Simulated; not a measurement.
# KBH4: a ladder of calculations

Cell of run 1: an entry of the Crystallography Open Database (COD).

Space group P4_2/nmc:1 (No. 137); a = 4.6836, c = 6.5707 Å.

```csv
site,Wyckoff,site symmetry,x,y,z
K,2a,-4m2,0.0000,0.0000,0.0000
B,2b,-4m2,0.0000,0.0000,0.5000
H,8g,.m.,0.5000,0.2900,0.8940
```

One atom of each set is listed.

Relaxed positions (PBE, cell held):

K (0.0000, 0.0000, 0.0000)
B (0.0000, 0.0000, 0.5000)
H (0.5000, 0.2857, 0.8922)

All runs are DFT with the program (plane waves and PAW, scalar-relativistic unless spin–orbit coupling is named, Γ-centred meshes, Fermi–Dirac smearing where given) in this cell.

Run 1: PBE, atoms as given; 420 eV, 6×6×4 k-points, smearing 0.02 eV.
Run 2: PBE, atoms relaxed; 420 eV, 6×6×4 k-points, smearing 0.02 eV.
Run 3: r2SCAN, at the relaxed atoms; 500 eV, 6×6×4 k-points, smearing 0.02 eV.

Question: What does each run give, and what moves the gradients most?

Answer: 

```csv
run,K V_zz (η),H V_zz (η)
1,-0.15 (0.00),1.97 (0.00)
2,-0.16 (0.00),1.75 (0.00)
3,-0.17 (0.00),1.75 (0.00)
```

V_zz in 10²¹ V/m²; 2 of the 3 sets of like atoms are followed. Against run 1, the gradient tensors on these sites move by at most 0.21 in run 2 (H), 0.21 in run 3 (H). Taken one at a time, the positions of the atoms (as given or relaxed) move the tensors on these sites by up to 0.21 (largest principal value of the change, on H), the functional (r2SCAN with its higher cutoff) by 0.02.

The lattice is static: at room temperature BH₄ may turn and average the couplings of its hydrogen. In run 1 the atoms aren't at the calculated equilibrium (largest force 0.49 eV/Å).

Time and hardware: 3 timed runs behind this (inputs of 12 atoms) took 6.9 to 15 s of wall time each, on one thread of Intel Xeon Platinum 8375C (Ice Lake). Launch command: `dft run input.yaml --threads 1 --pin off --max-ram 2560MiB --backend cpu --events-out ev --progress --plain --runs-dir out`. The hosts were shared, and the program was a development build.
